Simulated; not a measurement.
# YSi2Ir2, relaxation

input.yaml:

```yaml
crystal:
  lattice:
    - [-4.03949303, 4.03949303, 9.87930332]
    - [2.01974651, -2.01974651, 4.93965166]
    - [2.01974651, 2.01974651, -4.93965166]
  atoms:
    - { symbol: "Y", position: [0.0, 0.0, 0.0] }
    - { symbol: "Y", position: [0.5, 0.0, 0.0] }
    - { symbol: Ir, position: [0.375, 0.25, 0.5] }
    - { symbol: Ir, position: [0.875, 0.25, 0.5] }
    - { symbol: Ir, position: [0.125, 0.75, 0.5] }
    - { symbol: Ir, position: [0.625, 0.75, 0.5] }
    - { symbol: Si, position: [0.1875, 0.375, 0.0] }
    - { symbol: Si, position: [0.6875, 0.375, 0.0] }
    - { symbol: Si, position: [0.3125, 0.625, 0.0] }
    - { symbol: Si, position: [0.8125, 0.625, 0.0] }
  symmetry: { tolerance: 0.0003 }
kpoints:
  mp_grid: { grid: [3, 6, 6], shift: [0, 0, 0] }
magnetization:
  spin_polarized: false
scf:
  occupations: { method: gaussian, width: 0.0293 }
  lower_state_search: "off"
hamiltonian:
  pseudopotentials: { kind: paw }
  xc: pbe
basis:
  ecutwfc: 420
  fft_grid_basis: typed
relax:
  max_steps: 40
  cell: { p_target: 0.0 }
output:
  forces: true
  stress: true
  eigenvalues: true
  bader: true
  populations: true
  elf: true
  write_potential: true
  volumetric_format: npy
  dos:
    e_range: [-12, 8]
    de: 0.05
    projected: { site_lists: { Ir: [Ir], Si: [Si], "Y": ["Y"] } }
checkpoint:
  read: saved_state
```

Run with:

```bash
dft run input.yaml --threads 2 --pin off --max-ram 3584MiB --backend cpu --events-out ev --progress --plain --runs-dir out
```

Origin of the cell: a database entry, scaled a little.

The saved state is a converged single point of the same cell.

Output (shortened):

```
Pseudopotentials: kind: paw
Pseudopotential: Y, paw, valence charge 11, recommended cutoff 420 eV (normal), Y.paw
Pseudopotential: Ir, paw, valence charge 17, recommended cutoff 420 eV (normal), Ir.paw
Pseudopotential: Si, paw, valence charge 4, recommended cutoff 420 eV (normal), Si.paw
Functional definition: PBE
  exchange = pbe_x(kappa = kappa, mu = beta*pi^2/3)
  correlation = pbe_c(beta = beta)
Crystal: 10 atoms, lattice volume = 161.206 Å³
Basis set: ecut = 420 eV, 3175 PW (Γ), exchange–correlation on 160×80×80 points (8 copies of the dense FFT grid, shifted against one another)
Bands: 64, of which v1, the nominal top of the filled ones, is band 53 counted from 1 (52 counted from 0)
Symmetry: 8 space group operations
[… 9 lines left out …]
Initial density: read from a saved state, or passed on in memory by an earlier SCF of this step, an earlier step, the calling program or the single point that the run made first
Functional: x = pbe(κ = 0.804, μ = 0.219515), c = pbe(β = 0.066725)
SCF iter   1: F=—  HF=-57992.476750 eV  Δρ=9.87e-4  dr2=1.10e-3
SCF iter   2: F=—  HF=-57992.477016 eV  Δρ=5.36e-4  dr2=3.38e-4
SCF iter   3: F=—  HF=-57992.477109 eV  Δρ=7.34e-5  dr2=1.05e-5
SCF iter   4: F=—  HF=-57992.476746 eV  Δρ=1.85e-5  dr2=6.50e-7
SCF iter   5: F=-57992.476746 eV  HF=-57992.476746 eV  Δρ=2.32e-6  dr2=7.47e-9
SCF iter   6: F=-57992.476746 eV  HF=-57992.476746 eV  Δρ=4.70e-7  dr2=3.08e-10
relax step   1: F+E_penalty+E_count = -57992.476746 eV  Δ(F+E_penalty+E_count) = +0.000e0 eV  max|allowed force component| = 1.112e0 eV/Å  Δτ_max = 0.0000 Å  P = +7.491 GPa  Ω = 161.206 Å³  ( […]
relax step   2: F+E_penalty+E_count = -57992.636717 eV  Δ(F+E_penalty+E_count) = -1.600e-1 eV  max|allowed force component| = 4.278e-2 eV/Å  Δτ_max = 0.0257 Å  P = -2.223 GPa  Ω = 168.476 Å³ […]
relax step   3: F+E_penalty+E_count = -57992.658162 eV  Δ(F+E_penalty+E_count) = -2.145e-2 eV  max|allowed force component| = 6.956e-2 eV/Å  Δτ_max = 0.0038 Å  P = -0.263 GPa  Ω = 166.482 Å³ […]
relax step   4: F+E_penalty+E_count = -57992.659095 eV  Δ(F+E_penalty+E_count) = -9.330e-4 eV  max|allowed force component| = 4.154e-4 eV/Å  Δτ_max = 0.0041 Å  P = +0.117 GPa  Ω = 166.016 Å³ […]
relax step   5: F+E_penalty+E_count = -57992.659181 eV  Δ(F+E_penalty+E_count) = -8.601e-5 eV  max|allowed force component| = 1.493e-3 eV/Å  Δτ_max = 0.0003 Å  P = +0.006 GPa  Ω = 166.115 Å³ […]
relax step   6: F+E_penalty+E_count = -57992.660463 eV  Δ(F+E_penalty+E_count) = -1.281e-3 eV  max|allowed force component| = 1.361e-3 eV/Å  Δτ_max = 0.0000 Å  P = +0.002 GPa  Ω = 166.115 Å³  stress off target by 1.25e-2 GPa […]
SCF 6 converged in 8 iterations: F = -57992.660463 eV  dr2 = 1.25e-15
basis re-selected at this cell: Δ(F+E_penalty+E_count) = -1.281e-3 eV, ΔP = -0.005 GPa vs the last step (what re-selecting the basis moved, of the pressure what is left beyond the Pulay corre […]
SCF converged after 8 iterations
Free energy (F): -57992.660463 eV
Harris-Foulkes:  -57992.660463 eV  (|F-HF|=0.00e0)
Internal energy: -57992.656882 eV  (E = F + TS)
E sigma→0 (E₀):  -57992.658672 eV
Entropy (-TS):   -0.003580 eV (-0.358 meV/atom)
Fermi energy:    16.177615 eV
--- Per-component energies (eV) ---
  E_band       = -904.977011
  E_kinetic    = 3283.421734
  E_local      = -8787.642987  (includes V_loc(G=0)·N_el)
  E_nonlocal   = 488.179823
  E_hartree    = 3478.025548
  E_xc         = -1650.085811
  E_vxc        = -1800.067765  (∫ρ·V_xc dr)
  E_paw        = -44595.932915  (= ΣΔE_a)
  E_vpaw       = -1044.919216  (= ΣTr[D̂ρ^β])
  E_aug_tail   = 0.000306  (compensation charges beyond the density's cutoff)
  E_ewald      = -10208.622579
  E_smearing   = -0.003580  (= −TS)
  Σ components = -57992.660463   (vs F -57992.660463, Δ=0.00e0)
--- Forces (eV/Å), atoms counted from 1 ---
  atom   1  Y      0.000000     0.000000     0.000000
  atom   2  Y     -0.000000     0.000000     0.000000
  atom   3  Ir     0.000000    -0.000000    -0.000000
  atom   4  Ir     0.000000    -0.000000    -0.000000
  atom   5  Ir    -0.000000     0.000000     0.000000
  atom   6  Ir    -0.000000     0.000000     0.000000
  atom   7  Si    -0.000000     0.000000     0.001361
  atom   8  Si    -0.000000     0.000000     0.001361
  atom   9  Si     0.000000    -0.000000    -0.001361
  atom  10  Si     0.000000    -0.000000    -0.001361
  max |Σ_I F_I| component: 1.11e-17 eV/Å
--- Stress (GPa, compression-positive) ---
        0.008540       0.000000       0.000000
        0.000000       0.008540      -0.000000
        0.000000      -0.000000      -0.012458
  P = ⅓ Tr σ = 0.0015 GPa (0.015 kbar)
--- Relaxed structure (5 steps of the walk, 5 accepted, 1 SCFs on fresh bases) ---
  F+E_penalty+E_count = -57992.660463 eV   max|allowed force component| = 1.361e-3 eV/Å   (the final SCF, on the basis selected at the relaxed cell)
  cell:  # Å, volume = 166.1150 Å³
    - [-4.078496, 4.078496, 9.986394]
    - [2.039248, -2.039248, 4.993197]
    - [2.039248, 2.039248, -4.993197]
  atoms:
    - { symbol: Y, position: [0.0, 0.0, 0.0] }
    - { symbol: Y, position: [0.5, -1.110e-16, -2.375e-17] }
    - { symbol: Ir, position: [0.375000, 0.250000, 0.500000] }
    - { symbol: Ir, position: [0.875000, 0.250000, 0.500000] }
    - { symbol: Ir, position: [0.125000, 0.750000, 0.500000] }
    - { symbol: Ir, position: [0.625000, 0.750000, 0.500000] }
    - { symbol: Si, position: [0.189184, 0.378368, -1.052e-9] }
    - { symbol: Si, position: [0.689184, 0.378368, -1.052e-9] }
    - { symbol: Si, position: [0.310816, 0.621632, 1.052e-9] }
    - { symbol: Si, position: [0.810816, 0.621632, 1.052e-9] }
--- Löwdin populations: 10 sites ---
  site symbol       q [e]
     0      Y     10.6736
     1      Y     10.6736
     2     Ir     16.6865
     3     Ir     16.6865
     4     Ir     16.6865
     5     Ir     16.6865
     6     Si      4.2040
     7     Si      4.2040
     8     Si      4.2040
     9     Si      4.2040
  spilling = 0.010292 (of n_electrons = 106.000000)
--- Bader charges: 10 sites ---
  site symbol  charge [e]  shift [e]
     0      Y      1.7058     0.0000
     1      Y      1.7058     0.0000
     2     Ir     -1.4643     0.0206
     3     Ir     -1.4643     0.0206
     4     Ir     -1.4643     0.0206
     5     Ir     -1.4643     0.0206
     6     Si      0.6114     0.0206
     7     Si      0.6114     0.0206
     8     Si      0.6114     0.0206
     9     Si      0.6114     0.0206
  estimated error of the sums over rays = 7.8e-4 e
```

The starting structure.

Space group I4/mmm (No. 139); the run's cell has a = 11.412 Å, b = 5.706 Å, c = 5.706 Å, α = 138.54°, β = 138.54°, γ = 60.08°. Shortest distances: Ir–Si 2.37 Å, Si–Si 2.47 Å, Ir–Ir 2.86 Å, Si–Y 3.11 Å, Ir–Y 3.19 Å.

After:

Space group I4/mmm (No. 139); the run's cell has a = 11.532 Å, b = 5.766 Å, c = 5.766 Å, α = 138.58°, β = 138.58°, γ = 60.02°. Shortest distances: Ir–Si 2.41 Å, Si–Si 2.43 Å, Ir–Ir 2.88 Å, Si–Y 3.13 Å, Ir–Y 3.22 Å.

```yaml
Free_energy_lowered_by: 18.4 meV/atom
Volume_change: 3.05 %
Final_pressure: 0.00 GPa
Relaxation_steps_listed: 6
```

Caveats: no moments, though an odd count or open d shells may carry them; no spin-orbit coupling, though heavy elements are present; the k mesh is coarse if the cell is a metal; the relaxation held the start's symmetry, so the end may be a saddle point.

Time: 130 s of wall time on 2 CPU thread(s) of a shared host, from a saved density.
